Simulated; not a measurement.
Debugging a scan of one input key of AlN, space group P6_3mc (Python API).

`edit_aln.py`:
```python
import dft as az

SMEARING = "fixed"
CUTOFF_EV = 470
XC = "pbesol"
KGRID = (7, 7, 4)


def main() -> None:
    lattice = az.Lattice.of(
        (3.113, 0.0, 0.0),
        (-1.5565, 2.69593708, 0.0),
        (0.0, 0.0, 4.981),
    )
    sites = [
        ("Al", (1 / 3, 2 / 3, 0.0)),
        ("Al", (2 / 3, 1 / 3, 0.5)),
        ("N", (1 / 3, 2 / 3, 0.38)),
        ("N", (2 / 3, 1 / 3, 0.88)),
    ]
    cell = az.Crystal(lattice=lattice)
    for symbol, position in sites:
        cell = cell.atom(symbol, position)

    base = cell.calculation()
    base = base.occupations(SMEARING)
    base = base.basis(CUTOFF_EV)
    base = base.functional(XC)
    base = base.kpoints(*KGRID)
    base = base.band_table()
    typed = base.input()
    rows = []
    for value in [4, 6, 9]:
        edited = typed.set(az.key.basis.ecutrho_ratio, value)
        r = az.Session.from_dict(edited).execute().report
        rows.append((value, r["free_energy_ev"], r["n_iterations"], len(r["eigenvalues_ev"][0]) if "eigenvalues_ev" in r else 0))
    for row in rows:
        print("; ".join(f"{name} = {round(v, 4) if isinstance(v, float) else v}" for name, v in zip(["density ratio", "F eV", "iterations", "bands listed"], row)))


if __name__ == "__main__":
    main()
```

```console
$ python edit_aln.py
Traceback (most recent call last):
  File "edit_aln.py", line 42, in <module>
    main()
    ~~~~^^
  File "edit_aln.py", line 35, in main
    r = az.Session.from_dict(edited).execute().report
        ^^^^^^^^^^^^^^^^^^^^^^^^^^^^^^^^^^^^
AttributeError: 'dft.Session' object has no attribute 'execute'
```

Find the fault and give the corrected script.

The fault: a session has to be planned before it's executed. The change:

```diff
--- before
+++ after
@@ -34,3 +34,3 @@
         edited = typed.set(az.key.basis.ecutrho_ratio, value)
-        r = az.Session.from_dict(edited).execute().report
+        r = az.Session.from_dict(edited).plan().execute().report
         rows.append((value, r["free_energy_ev"], r["n_iterations"], len(r["eigenvalues_ev"][0]) if "eigenvalues_ev" in r else 0))
```

The mended script runs so:

```console
$ python edit_aln.py
density ratio = 4; F eV = -1811.9247; iterations = 6; bands listed = 12
density ratio = 6; F eV = -1811.9246; iterations = 6; bands listed = 12
density ratio = 9; F eV = -1811.9246; iterations = 6; bands listed = 12
```

Caveats:
- Total energies depend on the potentials; only differences at equal settings carry meaning. A total without «per atom» is that of the cell as typed.
- Of the deposited cell: the entry's cell lengths or inner coordinates differ somewhat from later room-temperature determinations.
- The structure is a deposited one; some such entries were measured under pressure or heat, so a shift against it needn't be the functional's error alone.
- Timing: 4.4 s on 1 thread of Arm Neoverse V2 (shared host), peak memory 0.37 GiB.

(Lines on the test bed's own set-up are left out of the output.)
